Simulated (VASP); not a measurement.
Crystal: SnPd3.

```
Sn Pd
1.0
     4.07000    0.00000    0.00000
     0.00000    4.07000    0.00000
     0.00000    0.00000    3.72000
Sn Pd
1 3
Direct
  0.00000 0.00000 0.00000
  0.00000 0.50000 0.50000
  0.50000 0.00000 0.50000
  0.50000 0.50000 0.00000
```

- Program: VASP 6.6.1
- Task: relaxation of cell and atoms
- Functional: PBE
- Potentials or basis: VASP PAW PBE potentials, release 64 (Sn_d, Pd)
- Cutoff: 600 eV
- k mesh: 5 × 5 × 6
- Occupations: fermi-dirac, width 0.1 eV
- Spin: no spin polarisation

At the start: pressure 12.6 GPa; volume 15.41 Å³/atom.

How do energy, volume and symmetry change on relaxing?

Over 10 steps the energy falls by 58.8 meV/atom and the volume is 16.47 Å³/atom (+6.9 %); space group Pm-3m (No. 221, to 0.05 Å).

Step by step:
```
step  energy change (eV)  largest force (eV/Å)  pressure (GPa)  volume (Å³)
   1              0.0000                0.0000           12.60        61.62
   2              0.0790                0.0000          -11.49        73.04
   3             -0.1823                0.0000           -0.84        66.41
   4             -0.1823                0.0000           -0.63        66.31
   5             -0.2095                0.0000           -0.42        66.16
   6             -0.2347                0.0000            0.50        65.69
   7             -0.2349                0.0000            0.39        65.73
   8             -0.2349                0.0000            0.43        65.71
   9             -0.2343                0.0000           -0.75        66.24
  10             -0.2351                0.0000            0.03        65.89
```

Final structure:
```
Sn Pd
1.0
     4.03891    0.00000    0.00000
     0.00000    4.03891    0.00000
     0.00000    0.00000    4.03905
Sn Pd
1 3
Direct
  0.00000 0.00000 0.00000
  0.00000 0.50000 0.50000
  0.50000 0.00000 0.50000
  0.50000 0.50000 0.00000
```

Time and hardware: the PBE cell relaxation behind this (4 atoms in its input) took 4.5 min on one MPI rank of Intel Xeon Platinum 8259CL (Skylake/Cascade Lake). The command was `mpirun -np 1 vasp_std > vasp.out`. The host was shared, so the time is rough.
